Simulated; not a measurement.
**Property card for MnCdSe2**

Method: DFT PBE, scalar-relativistic, plane waves, PAW.

Cutoff 420 eV; k points 9×9×6 on the computed 4-atom cell (Γ-centred); Gaussian smearing, width 0.01 eV; collinear spin from starting moments 4.67 0 0 0 μB.

The structure is relaxed at this level of theory with its symmetry kept. Whether it is the stable form of this composition wasn't checked.

It takes space group P3m1 (No. 156, trigonal). Conventional cell: a = 4.290 Å, b = 4.290 Å, c = 6.950 Å, α = 90.00°, β = 90.00°, γ = 120.00°. Around Mn (site symmetry 3m) lie 4 Se at 2.54 to 2.59 Å. Cd (site symmetry 3m) is surrounded by 4 Se at 2.67 to 2.68 Å. Around Se (site symmetry 3m) lie 3 Mn at 2.59 Å and 1 Cd at 2.68 Å. Around Se (site symmetry 3m) lie 1 Mn at 2.54 Å and 3 Cd at 2.67 Å.

```json
{
 "Volume per atom": "186.9 bohr³",
 "Formation energy from the elements' standard states (uncorrected)": "-0.488 eV/atom",
 "Kohn–Sham band gap": "0.19 eV, direct at Γ",
 "Löwdin character of the top 1 eV of the valence band": "Se 4p 65 %, Mn 3d 30 %",
 "Löwdin character of the lowest 1 eV of the conduction band": "Mn 3d 85 %, unprojected 6 % (semilocal functionals without a Hubbard U place empty 3d levels too low)",
 "Electron masses at the edge by Cartesian direction of the standard setting (m_e; degenerate bands sorted by energy; no spin-orbit coupling)": "x: 0.043; y: 0.043; z: 0.050",
 "Hole masses at the edge by Cartesian direction of the standard setting (m_e; degenerate bands sorted by energy; no spin-orbit coupling)": "x: 1.1, 0.046; y: 1.1, 0.046; z: 1.9, 1.9",
 "Bulk modulus": "47 GPa",
 "Its pressure derivative": "4.4",
 "Bader charges (e)": "Mn (1 in the cell) 1.05, Cd (1 in the cell) 0.72, Se (1 in the cell) -0.97, Se (1 in the cell) -0.80",
 "Total moment": "5.00 μB per cell",
 "Site moments (μB; atoms counted from 1 over the whole cell)": "Mn (atom 1) 4.25, Se (atom 3) 0.07, Se (atom 4) 0.04"
}
```

Only this magnetic start was tried.

Cost: 13 of the runs behind this (inputs of 2 to 29 atoms) needed 9.8 s to 2.5 min of wall time each (median 98 s), on 1 to 10 threads of Intel Xeon Platinum 8259CL (Skylake/Cascade Lake), where recorded. For example: PBE fixed-volume relaxation (6 runs), 93 s to 2.5 min each on one thread; PBE cell relaxation, 2.3 min on one thread. The times give a sense of scale, and aren't a controlled comparison. Some hosts were shared with other jobs. The program was a development build.
